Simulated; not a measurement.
## LiPb: energy along a strain

LiPb, R-3m, a = 4.987 Å, c = 6.188 Å (as given, not relaxed at this level: 0.1 GPa). The structure is a COD entry; whether it is the stable form wasn't checked. The program: r2SCAN, PAW, 500 eV, Γ-centred 12×12×12 mesh on 2 atoms, Gaussian smearing 0.15 eV; no spin polarisation. Cell vectors (Å): 2.494 1.440 2.063; -2.494 1.440 2.063; 0.000 -2.879 2.063. The cell is strained by x per cent times the pattern (1 0 0 0 0 0) in the order xx yy zz yz xz xy (engineering shears), with fractional coordinates held. y is the free energy over the start, V0 = 22.213 Å³/atom. Points with a strain past 8.5 % were computed too (3) and aren't used here.

```
x (%) y (meV/atom)
-7.50         25.59
-5.00         11.65
-2.50          3.32
 0.00          0.00
 2.50          1.37
 5.00          6.89
 7.50             ?
```

Task: Fit y = c1 x + c2 x² + c3 x³ to the other rows, get the stiffness along the pattern, and predict the missing energy.

Result: Least squares on the rows shown. y = −0.35685 x + 0.37119 x² − 0.0048147 x³. The clamped-ion stiffness p·C·p = 2 × 3.712 eV × 160.2 / 22.213 Å³ = 54 GPa, which is C11 in these axes; c1 is there for the stress left in the start, which by itself gives a slope of -0.38 meV/atom per %. At x = 7.50 the fit asked for gives 16.17 meV/atom. The run gave 15.73 meV/atom, so the fit is 0.44 meV/atom too high, 1.7 % of the span of the series, against an rms of 0.02 meV/atom on the fitted rows. The row lies outside the fitted range. With a term in x⁴ added, a fit to the same known rows predicts 16.16 meV/atom, no real gain.

Spin–orbit coupling is left out, which can shift energies with elements as heavy as these.

Timing: 10 of the runs behind this (r2SCAN single point; inputs of 2 atoms) needed 23 to 39 s of wall time each (median 34 s), on one thread of Arm Neoverse V1 or Arm Neoverse V2. Launch command: `dft run input.yaml --threads 1 --pin off --max-ram 2560MiB --backend cpu --events-out ev --progress --plain --runs-dir out`. The hosts were shared with other jobs. The program was a development build.
